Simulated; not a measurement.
One structure, 4 elements: CO2, SiO2, SnO2, PbO2

Plane-wave DFT with scalar-relativistic PAW potentials, cutoff 420 eV, Γ-centred meshes chosen by cell and gap, Gaussian smearing with energies taken to zero width. Every cell was relaxed (cell and atoms) in a run of its own, within the symmetry of its start. Functional: PBE.

All members share space group Fm-3m and the same sites; only the element on one set of sites changes (C, Si, Sn, Pb). Members needn't be the stable form of their composition. Energies over the elements, where given, are against the elements' standard states in the same functional (H₂, N₂, O₂ and halogens uncorrected, Hg as a solid). The first member:

Space group Fm-3m (No. 225). a = 4.498 Å, b = 4.498 Å, c = 4.498 Å, α = 90.00°, β = 90.00°, γ = 90.00°
```tsv
atom	site	symmetry	x	y	z
C	4a	m-3m	0.0000	0.0000	0.0000
O	8c	-43m	0.2500	0.7500	0.7500
```

Q: How do size, gap and binding change down the group?

A:
```csv
compound,V (Å³/atom),a (Å),gap on mesh (eV),energy over elements (eV/atom)
CO2,7.58,4.498,0.00,2.346
SiO2,8.01,4.580,1.78,-1.507
SnO2,11.34,5.143,0.00,-1.360
PbO2,13.18,5.408,0.00,-0.683
```

Over the series the volume grows at each step down the group; a gap opens only for Si (gaps under about 0.1 eV aren't resolved; a zero can be real, or an error of the semilocal functional, which closes small gaps); binding against the elements is strongest for Si.

Spin-orbit coupling is left out, which matters for the bands of heavy elements. Spin polarisation was left out, and a magnetic state may lie lower. For Tl, Pb and Bi spin-orbit coupling shifts energies too.

Time and hardware: 9 timed runs behind this took 1.4 to 39 s of wall time each (median 6.6 s), on one thread of various Intel Xeon processors (where recorded). Some hosts were shared, and the program was a development build.
